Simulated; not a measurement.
Set up this calculation, as the native input.

| Item | Value |
| --- | --- |
| Task | relaxation of cell and atoms |
| Functional | RPBE |
| Dispersion | D3(BJ) |
| Potentials or basis | all-electron LAPW, scalar-relativistic |
| Basis error allowed | 0.001 eV/atom |
| k mesh | 11 × 11 × 11 |
| Occupations | fermi-dirac, width 0.05 eV |
| Spin | no spin polarisation |

Ge:

```
Ge
1.0
    -2.57449    2.57449    1.39741
     2.57449   -2.57449    1.39741
     2.57449    2.57449   -1.39741
Ge
2
Direct
  0.50000 0.50000 0.00000
  0.25000 0.75000 0.50000
```

This isn't the form of Ge at room conditions, which is diamond.

These files were run (other wordings do the same):

input.yaml

```yaml
crystal:
  lattice:
    - [-2.574489719, 2.574489719, 1.3974126432]
    - [2.574489719, -2.574489719, 1.3974126432]
    - [2.574489719, 2.574489719, -1.3974126432]
  atoms:
    - { symbol: Ge, position: [0.5, 0.5, 0.0] }
    - { symbol: Ge, position: [0.25, 0.75, 0.5] }
kpoints:
  mp_grid: { grid: [11, 11, 11] }
scf:
  occupations: { method: fermi_dirac, width: 0.05 }
hamiltonian:
  xc: rpbe
  dispersion: d3bj
  pseudopotentials: { kind: all_electron, lapw: { basis_error: 0.001 } }
output:
  forces: true
  stress: true
relax:
  f_tol: 0.005
  max_steps: 60
  cell: {}
```

Potentials or basis: all-electron LAPW, scalar-relativistic.

Command:

```console
$ dft run input.yaml --threads 1 --pin off --max-ram 3072MiB --backend cpu --events-out ev --progress --plain --runs-dir out
```

It gave:

The relaxed volume is 15.66 Å³/atom. The relaxed cell is a = 3.691 Å, b = 3.691 Å, c = 3.691 Å, α = 97.32°, β = 97.32°, γ = 138.18° and the space group after relaxing (to 0.05 Å) is I4_1/amd (No. 141). The energy gained by relaxing is 147.0 meV/atom. The ionic steps are 5 and the pressure after relaxing is 0.0 GPa.

Caveat: the volume moved by over 15 %.

Run time: 2.8 min on 1 thread of Intel(R) Xeon(R) Processor @ 2.50GHz (Skylake/Cascade Lake), on a shared host, peak memory 0.47 GiB.
